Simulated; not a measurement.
Set up this calculation, as the native input.

- Task: single point
- Functional: PBE
- Potentials or basis: built-in PAW
- Cutoff: 420 eV (not typed: the program's choice for these potentials)
- k mesh: 9 × 9 × 9
- Occupations: gaussian, width 0.015 eV
- Spin: no spin polarisation

YN:

```
CELL_PARAMETERS angstrom
0.00000 2.64799 2.64799
2.64799 0.00000 2.64799
2.64799 2.64799 0.00000
ATOMIC_POSITIONS crystal
Y 0.00000 0.00000 0.00000
N 0.25000 0.25000 0.25000
```

The cell comes from a database or a generator and needn't be the stable form of this composition.

One way to write it, as run:

input.yaml

```yaml
crystal:
  lattice:
    - [0.0, 2.647993, 2.647993]
    - [2.647993, 0.0, 2.647993]
    - [2.647993, 2.647993, 0.0]
  atoms:
    - { symbol: "Y", position: [0.0, 0.0, 0.0] }
    - { symbol: "N", position: [0.25, 0.25, 0.25] }
hamiltonian:
  xc: pbe
  pseudopotentials: { kind: paw }
kpoints:
  mp_grid: { grid: [9, 9, 9] }
scf:
  occupations: { method: gaussian, width: 0.015 }
output:
  forces: true
  stress: true
  eigenvalues: true
```

Potentials or basis: built-in PAW.

Run with:

```console
$ dft run input.yaml --threads 2 --pin off --max-ram 5632MiB --backend cpu --events-out ev --progress --plain --runs-dir out
```

It gave:

```json
{
  "Pressure": "-1.1 GPa",
  "Band gap on the k mesh": "2.10 eV, indirect (least direct gap 2.32 eV)"
}
```

Caveat: odd divisions of the mesh miss points on the zone boundary, where band edges often lie, so the gap on the mesh can be too wide.

Run time: 0.89 s on 2 threads of Arm Neoverse V2, with other jobs on the host, peak memory 0.29 GiB.
